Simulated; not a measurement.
## Bands of TeRh

```xyz
4
Lattice="3.9900 0.0000 0.0000 -1.9950 3.4554 0.0000 0.0000 0.0000 5.6600" Properties=species:S:1:pos:R:3 pbc="T T T"
Te    0.0000    2.3036    1.4150
Te    1.9950    1.1518    4.2450
Rh    0.0000    0.0000    0.0000
Rh    0.0000    0.0000    2.8300
```

Atom numbers follow the list: Te1, Te2, Rh3, Rh4.

Conventional cell: a = 3.990 Å, b = 3.990 Å, c = 5.660 Å, α = 90.00°, β = 90.00°, γ = 120.00°. Te (atom 1) is surrounded by 6 Rh at 2.70 Å. Rh (atom 3) has 6 Te at 2.70 Å and 2 Rh at 2.83 Å as nearest neighbours.

The cell is COD entry 9008916, as deposited and not checked against the literature; nothing was relaxed.

Spin–orbit coupling is left out, though it moves levels of the heavy atoms by tenths of an eV or more.

Method: DFT, PBEsol, all-electron LAPW, scalar-relativistic.

The runs use a Γ-centred 10×10×6 k mesh, Fermi–Dirac smearing of 0.05 eV, basis error target 1 meV/atom, no spin polarisation.

Points in fractions of the reciprocal vectors of this cell: Γ (0, 0, 0), M (0.5, 0, 0), K (0.333, 0.333, 0), A (0, 0, 0.5), L (0.5, 0, 0.5), H (0.333, 0.333, 0.5). The path runs Γ–M–K–Γ–A–L–H–A–L. Energies are in eV from the Fermi level; (×n) counts levels within 4 meV of each other, which need not be degenerate by symmetry.

(1) Metal or insulator at this level of theory?

(2) Tabulate bands 47 to 53, counted from the lowest band of the run, along the path.

Results:

(1) No gap opens: metallic or semimetallic.

(2) 
| k (1/Å) | point | band 47 | band 48 | band 49 | band 50 | band 51 | band 52 | band 53 |
| --- | --- | --- | --- | --- | --- | --- | --- | --- |
| 0.00 | Γ | -1.32 | -1.32 | -0.98 | -0.98 | 0.43 | 0.91 | 2.49 |
| 0.13 |  | -1.34 | -1.32 | -1.17 | -0.95 | 0.62 | 0.88 | 2.16 |
| 0.26 |  | -1.53 | -1.40 | -1.32 | -0.95 | 0.74 | 1.06 | 1.59 |
| 0.39 |  | -1.79 | -1.45 | -1.31 | -1.08 | 0.49 | 0.95 | 1.53 |
| 0.52 |  | -1.94 | -1.50 | -1.38 | -1.30 | 0.06 | 0.37 | 1.84 |
| 0.65 |  | -2.06 | -1.75 | -1.55 | -1.29 | -0.52 | -0.04 | 1.97 |
| 0.78 |  | -2.09 | -2.05 | -1.61 | -1.27 | -1.07 | -0.24 | 2.00 |
| 0.91 | M | -2.23 | -2.02 | -1.65 | -1.28 | -1.26 | -0.30 | 2.00 |
| 0.98 |  | -2.20 | -1.97 | -1.65 | -1.29 | -1.27 | -0.26 | 1.93 |
| 1.06 |  | -2.13 | -1.84 | -1.64 | -1.30 | -1.28 | -0.14 | 1.73 |
| 1.13 |  | -2.07 | -1.64 | -1.62 | -1.32 | -1.29 | 0.01 | 1.41 |
| 1.21 |  | -2.05 | -1.59 | -1.43 | -1.35 | -1.26 | 0.18 | 0.98 |
| 1.28 |  | -2.06 | -1.55 | -1.39 | -1.38 | -1.03 | 0.32 | 0.52 |
| 1.36 |  | -2.10 | -1.50 | -1.42 | -1.41 | -0.70 | 0.06 | 0.42 |
| 1.43 | K | -2.15 | -1.45 | -1.44 | -1.44 | -0.34 | -0.34 | 0.49 |
| 1.58 |  | -1.96 | -1.56 | -1.49 | -1.33 | -0.78 | 0.39 | 0.58 |
| 1.73 |  | -1.82 | -1.68 | -1.51 | -1.33 | -0.52 | 0.70 | 0.95 |
| 1.88 |  | -2.10 | -1.50 | -1.36 | -1.33 | -0.02 | 0.98 | 1.24 |
| 2.03 |  | -1.94 | -1.46 | -1.32 | -1.08 | 0.42 | 1.41 | 1.50 |
| 2.18 |  | -1.66 | -1.41 | -1.32 | -0.93 | 0.71 | 1.18 | 1.65 |
| 2.33 |  | -1.35 | -1.32 | -1.23 | -0.94 | 0.67 | 0.86 | 2.10 |
| 2.48 | Γ | -1.32 | -1.32 | -0.98 | -0.98 | 0.43 | 0.91 | 2.49 |
| 2.56 |  | -1.44 | -1.44 | -0.77 | -0.77 | 0.30 | 0.78 | 2.60 |
| 2.64 |  | -1.61 | -1.61 | -0.40 | -0.40 | -0.03 | 0.47 | 2.87 |
| 2.72 |  | -1.78 | -1.78 | -0.47 | 0.02 | 0.02 | 0.07 | 2.85 |
| 2.80 |  | -1.95 | -1.95 | -0.92 | -0.36 | 0.46 | 0.46 | 2.65 |
| 2.88 |  | -2.14 | -2.14 | -1.27 | -0.77 | 0.90 | 0.90 | 2.40 |
| 2.96 |  | -2.32 | -2.32 | -1.43 | -1.12 | 1.33 | 1.33 | 2.09 |
| 3.04 | A | -2.51 | -2.51 | -1.37 | -1.37 | 1.73 | 1.73 | 1.73 |
| 3.17 |  | -2.50 | -2.50 | -1.25 | -1.25 | 1.45 | 1.45 | 1.66 |
| 3.30 |  | -2.46 | -2.46 | -0.96 | -0.96 | 0.85 | 0.85 | 1.47 |
| 3.43 |  | -2.40 | -2.40 | -0.71 | -0.71 | 0.36 | 0.36 | 1.20 |
| 3.56 |  | -2.29 | -2.29 | -0.94 | -0.94 | 0.50 | 0.50 | 0.89 |
| 3.69 |  | -2.15 | -2.15 | -1.37 | -1.37 | 0.59 | 0.59 | 0.95 |
| 3.82 |  | -2.02 | -2.02 | -1.70 | -1.70 | 0.37 | 0.37 | 1.35 |
| 3.95 | L | -1.97 | -1.97 | -1.83 | -1.83 | 0.28 | 0.28 | 1.51 |
| 4.02 |  | -1.96 | -1.96 | -1.84 | -1.84 | 0.14 | 0.14 | 1.68 |
| 4.10 |  | -1.95 | -1.95 | -1.85 | -1.85 | -0.14 | -0.14 | 2.01 |
| 4.17 |  | -2.00 | -2.00 | -1.80 | -1.80 | -0.41 | -0.41 | 2.34 |
| 4.25 |  | -2.08 | -2.08 | -1.69 | -1.69 | -0.64 | -0.64 | 2.61 |
| 4.32 |  | -2.18 | -2.18 | -1.56 | -1.56 | -0.83 | -0.83 | 2.80 |
| 4.40 |  | -2.27 | -2.27 | -1.42 | -1.42 | -0.99 | -0.99 | 2.92 |
| 4.47 | H | -2.34 | -2.34 | -1.35 | -1.35 | -1.07 | -1.07 | 2.97 |
| 4.62 |  | -2.13 | -2.13 | -1.57 | -1.57 | -0.85 | -0.85 | 2.76 |
| 4.77 |  | -1.95 | -1.95 | -1.67 | -1.67 | -0.58 | -0.58 | 2.21 |
| 4.92 |  | -2.20 | -2.20 | -1.10 | -1.10 | -0.38 | -0.38 | 1.63 |
| 5.07 |  | -2.38 | -2.38 | -0.56 | -0.56 | -0.19 | -0.19 | 1.33 |
| 5.22 |  | -2.46 | -2.46 | -0.85 | -0.85 | 0.60 | 0.60 | 1.43 |
| 5.37 |  | -2.49 | -2.49 | -1.22 | -1.22 | 1.37 | 1.37 | 1.64 |
| 5.52 | A | -2.51 | -2.51 | -1.37 | -1.37 | 1.73 | 1.73 | 1.73 |

The run behind this (4 atoms in its input) took 34 s (wall time) on one thread of AMD EPYC 9R45 (Zen 5), with a peak memory of 0.81 GiB. Launch command: `dft run input.yaml --threads 1 --pin off --max-ram 4096MiB --backend cpu --events-out ev --progress --plain --runs-dir out`. The host was shared, and the program was a development build.
